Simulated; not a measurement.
## YRh: how the free axis answers a strain

YRh, Pm-3m, a = 3.383 Å. The structure is a COD entry; whether it is the stable form wasn't checked. The program: PBEsol, PAW, 420 eV, Γ-centred 16×16×16 mesh on 2 atoms, Gaussian smearing 0.10 eV; no spin polarisation. Series: biaxial strain in the a-b plane, c and atoms relaxed; x is the strain in per cent. y is the change of c in per cent of 3.383 Å.

```tsv
x (%)	y (%)
-6.0	7.28
-4.0	4.86
-2.0	2.63
0.0	0.00
2.0	-2.24
4.0	-3.70
6.0	?
```

Q: Fit y = c1 x + c2 x² to the other rows, say what c1 measures, and predict the missing y.

A: Least squares on the rows shown. y = −1.077 x + 0.02696 x². With no stress along c, c1 = −2C12/C11 = -1.077. With a term in x³ added, the coefficient of x becomes -1.190, 10 % more, which shows how far this figure hangs on the form. At x = 6.0 the fit asked for gives -5.49 %. The run gave -4.79 %, so the fit is 0.70 % too low, 5.8 % of the span of the series, against an rms of 0.22 % on the fitted rows. The row lies outside the fitted range. With a term in x³ added, a fit to the same known rows predicts -4.37 %, a smaller miss on the other side.

Wall-clock times with 2 atoms in the input, where recorded: PBEsol single point, 5.4 s; PBEsol cell relaxation (6 runs), 71 to 79 s each. They ran on one thread of Arm Neoverse V1. This isn't a like-for-like benchmark. The hosts were shared, and the program was a development build.
